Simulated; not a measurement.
One atom moved over a plane in AlAgS2

The calculation used DFT PBE, scalar-relativistic, plane waves, PAW. Cutoff 420 eV, Γ-centred 9×9×4 k-points, Gaussian smearing of 0.05 eV. No spin polarisation. Energies are free energies at this smearing, counted from the undisturbed cell; pressure is positive in compression.

Reference structure (as given, not relaxed at this level; it stands at 3.4 GPa, and it needn't be the usual structure):

```xyz
4
Lattice="3.5000 0.0000 0.0000 -1.7500 3.0311 0.0000 0.0000 0.0000 6.8400" Properties=species:S:1:pos:R:3 pbc="T T T"
Al    1.7500    3.0311    0.0000
Ag    0.0000    2.0207    3.7278
S     0.0000    2.0207    1.2722
S     1.7500    1.0104    5.5678
```

Atom 3 (S) is moved by p along (1.000, 0.000, 0.000) and q along (0.000, 0.000, 1.000) (Å), all else fixed. Points are written (p, q).

Energy above the undisturbed cell in eV/cell (a dash: not computed):

| p \ q | -0.600 | -0.300 | 0.000 | 0.300 | 0.600 |
| --- | --- | --- | --- | --- | --- |
| -0.600 | 6.44 | 2.93 | 0.99 | 0.78 | 2.57 |
| -0.300 | 3.21 | – | 0.24 | – | – |
| 0.000 | 2.25 | – | 0.00 | – | 3.48 |
| 0.300 | 3.21 | – | 0.24 | – | – |
| 0.600 | 6.44 | 2.93 | 0.99 | 0.78 | 2.57 |

Pressure in GPa:

```
 p \ q  -0.600  -0.300  0.000  0.300  0.600
-0.600    36.0    20.0    8.8    4.9   11.9
-0.300    22.6       –    4.7      –      –
 0.000    18.4       –    3.4      –   16.6
 0.300    22.6       –    4.7      –      –
 0.600    36.0    20.0    8.8    4.9   11.9
```

Gap on the k-mesh in eV:

| p \ q | -0.600 | -0.300 | 0.000 | 0.300 | 0.600 |
| --- | --- | --- | --- | --- | --- |
| -0.600 | 0.28 | 0.86 | 1.10 | 0.52 | 0.00 |
| -0.300 | 0.48 | – | 1.37 | – | – |
| 0.000 | 0.63 | – | 1.81 | – | 0.00 |
| 0.300 | 0.48 | – | 1.37 | – | – |
| 0.600 | 0.28 | 0.86 | 1.10 | 0.52 | 0.00 |

Where the gap reads zero the k-mesh, chosen for the insulator, is on the coarse side.

Time and hardware: 10 of the runs behind this (PBE single point; inputs of 4 atoms) needed 2.6 to 11 s of wall time each (median 9.9 s), on one thread (processor not recorded). Launch command: `dft run input.yaml --threads 1 --pin off --max-ram 1228MiB --backend cpu --events-out ev --progress --plain --runs-dir out`. The program was a development build.
